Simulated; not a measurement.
# InP with sulfur replacing P — gradients around a point defect

Defect: sulfur replacing P, cell charge +1, 54 atoms; a supercell of InP (zinc blende type, F-43m) built from an entry of the Crystallography Open Database (COD), with the ions relaxed around the defect (PBE).

Space group F-43m (No. 216); a = 17.6061 Å.

```
site  Wyckoff  site symmetry       x       y       z
 In1      16e            .3m  0.4138  0.0862  0.4138
 In3      24g           2.mm  0.7500  0.0838  0.7500
 In5      48h            ..m  0.7510  0.9168  0.5832
In14       4d           -43m  0.7500  0.7500  0.7500
In18      16e            .3m  0.0832  0.5832  0.9168
   S       4a           -43m  0.5000  0.0000  0.5000
 P29      48h            ..m  0.6667  0.9990  0.6667
 P32      16e            .3m  0.8332  0.8332  0.6668
 P36      16e            .3m  0.1665  0.6665  0.8335
 P42      24f           2.mm  0.0000  0.6663  0.0000
```

One atom of each set is listed; the run and its k-mesh use a cell of 54 atoms with edges of 12.45, 12.45, 12.45 Å.

The numbers come from a DFT calculation (PBE, plane waves and PAW (field gradients read without the response of the frozen cores, which leaves them typically 4 to 6 % off), scalar-relativistic, 420 eV cutoff, Γ-centred 3×3×3 k-points, Fermi–Dirac smearing 0.01 eV, cell charge +1).

Conventions: |V_zz| ≥ |V_yy| ≥ |V_xx|, η = (V_xx − V_yy)/V_zz, C_Q = eQV_zz/h.

Moments used: Q(33S) = -69.40 mb; Q(115In) = 772.0 mb. A dash for C_Q marks nuclei without such a moment.

Problem. What gradients do the nuclei at and around the defect feel?

Solution. The run is not spin-polarised.

| site | atoms alike | distance (Å) | V_zz (10²¹ V/m²) | η | C_Q (MHz) |
| --- | --- | --- | --- | --- | --- |
| S | 1 | 0.00 | 0.00 | – | 0 |
| In1 | 4 | 2.63 | 15.18 | 0.00 | 283 |
| P29 | 12 | 4.15 | 0.98 | 0.27 | – |
| In5 | 12 | 4.88 | -0.96 | 0.98 | -17.9 |
| P42 | 6 | 5.87 | 0.14 | 0.69 | – |
| In3 | 6 | 6.40 | -1.24 | 0.87 | -23.1 |
| P32 | 4 | 7.19 | -0.10 | 0.00 | – |
| P36 | 4 | 7.19 | -0.18 | 0.00 | – |
| In14 | 1 | 7.62 | 0.00 | – | 0 |
| In18 | 4 | 7.62 | 0.17 | 0.00 | 3.25 |

In the pure host every site is cubic and has no gradient, so all of these come from the defect and its images.

The impurity has 4 In at 2.63 Å.

The defect repeats with the cell of 54 atoms, so it feels its images. In3, P32, P36, In14 and In18 lie about as near to a second image as to the first, so V_zz and η there (zeros too) aren't those beside a lone defect. The relaxation keeps the site symmetry -43m of the start, so the impurity can't leave its site; a start off the site could end lower. A uniform background compensates the cell's charge. Without spin–orbit coupling (the program notes it for In) the gradients can shift by some per cent, and by up to a factor of two as the program warns. With a gap of 0.6 eV on this mesh, small gradients can still move by 0.1 × 10²¹ V/m² or more as the k-mesh gets denser. Where η is near 1 the sign of V_zz means little.

The relaxation (4 steps) took 3.2 min of wall time (11 min of CPU time) and 6.5 GiB at its peak, on 4 threads of Intel Xeon Platinum 8375C CPU @ 2.90GHz (Ice Lake) (x86_64; 16 cores open to the job, memory cap 8.0 GiB, no GPU), a shared host with a load of 0.6 a core.
